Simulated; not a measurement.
# YInCu4: the cost of one run

Method: DFT PBE, scalar-relativistic, plane waves, PAW.

### Step 1. Starting point

It takes space group F-43m (No. 216, cubic). Conventional cell: a = 7.178 Å, b = 7.178 Å, c = 7.178 Å, α = 90.00°, β = 90.00°, γ = 90.00°. Y (site symmetry -43m) has 12 Cu at 2.98 Å and 4 In at 3.11 Å as nearest neighbours. In (site symmetry -43m) is surrounded by 12 Cu at 2.98 Å and 4 Y at 3.11 Å. Around Cu (site symmetry 3m) lie 6 Cu at 2.53 to 2.54 Å.

Structure file:

```cif
data_structure
_symmetry_space_group_name_H-M 'P 1'
_symmetry_Int_Tables_number 1
_cell_length_a 5.0756
_cell_length_b 5.0756
_cell_length_c 5.0756
_cell_angle_alpha 60.000
_cell_angle_beta 60.000
_cell_angle_gamma 60.000
_cell_volume 92.46
loop_
_atom_site_label
_atom_site_type_symbol
_atom_site_fract_x
_atom_site_fract_y
_atom_site_fract_z
_atom_site_occupancy
Y1 Y 0.00000 0.00000 0.00000 1
In1 In 0.75000 0.75000 0.75000 1
Cu1 Cu 0.37533 0.37533 0.37533 1
Cu2 Cu 0.87400 0.37533 0.37533 1
Cu3 Cu 0.37533 0.37533 0.87400 1
Cu4 Cu 0.37533 0.87400 0.37533 1
```

The structure comes from the Materials Project (structure only).

### Step 2. Ground state at the listed geometry

File input.yaml:

```yaml
crystal:
  lattice:
    - [0.0, 3.58896031, 3.58896031]
    - [3.58896031, 0.0, 3.58896031]
    - [3.58896031, 3.58896031, 0.0]
  atoms:
    - { symbol: "Y", position: [0.0, 0.0, 0.0] }
    - { symbol: In, position: [0.75, 0.75, 0.75] }
    - { symbol: Cu, position: [0.37533496, 0.37533496, 0.37533496] }
    - { symbol: Cu, position: [0.87399513, 0.37533496, 0.37533496] }
    - { symbol: Cu, position: [0.37533496, 0.37533496, 0.87399513] }
    - { symbol: Cu, position: [0.37533496, 0.87399513, 0.37533496] }
basis:
  ecutwfc: 420
  fft_grid_basis: typed
kpoints:
  mp_grid: { grid: [8, 8, 8] }
hamiltonian:
  xc: pbe
  pseudopotentials: { kind: paw }
scf:
  occupations: { method: gaussian, width: 0.05 }
output:
  forces: true
  stress: true
  eigenvalues: true
  bader: true
  write_density: true
  volumetric_format: npy
  elf: true
```

Started as:

```
$ dft run input.yaml --threads 2 --pin off --max-ram 4096MiB --backend cpu --events-out ev --progress --plain --runs-dir out
```

**Question.** How long does this run take on 2 threads of Arm Neoverse N1, shared host, and how much memory does it need?

About 44 s, with a peak of 0.45 GiB.
